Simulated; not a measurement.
**AlPt: convergence with ecutrho ratio**

Input of the first run (ecutrho ratio 4); the others differ in this setting and in those tied to it:

input.yaml

```yaml
crystal:
  lattice:
    - [3.091546, 0.0, 0.0]
    - [0.0, 3.091546, 0.0]
    - [0.0, 0.0, 3.091546]
  atoms:
    - { symbol: Pt, position: [0.5, 0.5, 0.5] }
    - { symbol: Al, position: [0.0, 0.0, 0.0] }
hamiltonian:
  xc: pbe
  pseudopotentials: { kind: paw, level: accurate }
kpoints:
  mp_grid: { grid: [7, 7, 7] }
scf:
  occupations: { method: cold, width: 0.05 }
output:
  forces: true
  stress: true
  eigenvalues: true
basis:
  ecutrho_ratio: 4
```

Potentials or basis: built-in PAW earlier set.

Command:

```console
$ dft run input.yaml --threads 2 --pin off --max-ram 5632MiB --backend cpu --events-out ev --progress --plain --runs-dir out
```

Measurements of this composition are mostly on another form, of space group No. 198.

Hardware: 2 threads of Arm Neoverse V2 (shared host).

| ecutrho ratio | energy less the tightest run, at zero smearing (meV/atom) | SCF cycles | CPU time (s) | peak memory (GiB) |
| --- | --- | --- | --- | --- |
| 4 | 0.00 | 7 | 2.3 | 0.32 |
| 5 | 0.00 | 7 | 2.3 | 0.34 |
| 6 | 0.00 | 7 | 2.4 | 0.37 |
| 8 | 0.00 | 7 | 2.5 | 0.39 |
| 10 | 0.00 | 7 | 2.7 | 0.43 |
| 12 | 0.00 | 7 | 2.9 | 0.48 |

Against the tightest run, the energy stays within 1 meV/atom from 4 on. The tightest run that finished is the yardstick and may itself not be fully converged.

The run has no spin-orbit coupling, so splittings on Pt are missing.
